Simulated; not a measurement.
ZnO: checking dH/dP = V

Theory: DFT PBE, scalar-relativistic, plane waves, PAW. (420 eV cutoff, 12×12×6 k-mesh, Gaussian smearing of 0.02 eV, no spin polarisation)

The relaxed crystal:

```yaml
crystal:
  lattice:
    - [3.27939, 0.00000, 0.00000]
    - [-1.63970, 2.84004, 0.00000]
    - [0.00000, 0.00000, 5.29323]
  atoms:
    - { symbol: Zn, position: [0.66667, 0.33333, 0.50060] }
    - { symbol: Zn, position: [0.33333, 0.66667, 0.00060] }
    - { symbol: O, position: [0.66667, 0.33333, 0.87971] }
    - { symbol: O, position: [0.33333, 0.66667, 0.37971] }
```

Cell and atoms were relaxed at each target pressure within the start's symmetry (P6_3mc), at zero temperature; other phases can be more stable under pressure. H = E + PV with P the target; E is the free energy at the smearing used, whose derivative the pressure is, per atom and counted from zero pressure.

```tsv
P (GPa)	V (Å³/atom)	E − E0 (meV)	H − H0 (meV)
0	12.325	0.0	0.0
3	12.053	2.5	228.2
8	11.666	15.7	598.2
15	11.215	47.8	1097.8
30	10.477	149.5	2111.4
60	9.495	418.5	3974.2
```

Problem. Thermodynamics gives dH/dP = V along a relaxed path. Integrate V over P by the trapezoid rule and compare with the computed enthalpies.

Solution. With 1 eV/Å³ = 160.22 GPa, each step adds the mean volume times ΔP / 160.22:
| P (GPa) | ∫V dP (meV) | H − H0 (meV) | difference (meV) |
| --- | --- | --- | --- |
| 3 | 228.2 | 228.2 | 0.0 |
| 8 | 598.3 | 598.2 | 0.1 |
| 15 | 1098.2 | 1097.8 | 0.4 |
| 30 | 2113.6 | 2111.4 | 2.2 |
| 60 | 3983.4 | 3974.2 | 9.2 |

V(P) curves upward, so the trapezoid rule runs high; integrating a smooth curve through the same points puts that excess at about 9.7 meV at 60 GPa, against the 9.2 meV found.

Problem. At 60 GPa, how much of the enthalpy change is stored energy and how much is the PV term?

Solution. E rises by 418 meV/atom and PV is 60 × 9.495 / 160.22 = 3556 meV/atom, so PV makes 89 % of ΔH. So between rival structures at high pressure a small difference in volume can outweigh the difference in energy: 1 % of this volume is worth 35.6 meV/atom at this pressure.

Problem. What bulk modulus do the lowest pressures give?

Solution. From the pressures that the runs reached, -3.02 GPa (12.635 Å³) and 3.04 GPa (12.053 Å³), B = −ΔP/Δln V = 6.06 / 0.0472 = 128 GPa, a mean over that range.

Problem. The gap is 0.707 eV at -3.02 GPa and 0.777 eV at 3.04 GPa. What pressure coefficient and volume deformation potential follow?

Solution. dE_g/dP = 11.5 meV/GPa, and a_V = dE_g/d ln V = −B dE_g/dP = -1.48 eV. If the edges move to other points of the zone within the range, this is a mean of two slopes. Gaps are Kohn–Sham gaps over the whole zone.

Cost: 14 of the runs behind this (inputs of 4 atoms) took 4.3 to 19 s of wall time each (median 9.6 s), on 1 to 4 threads of various Arm Neoverse and Intel Xeon processors. For example: PBE cell relaxation, 13 s on 4 threads. Launch command of the longest: `dft run input.yaml --threads 1 --pin off --max-ram 2560MiB --backend cpu --events-out ev --progress --plain --runs-dir out`. The hosts were shared, and the program was a development build.
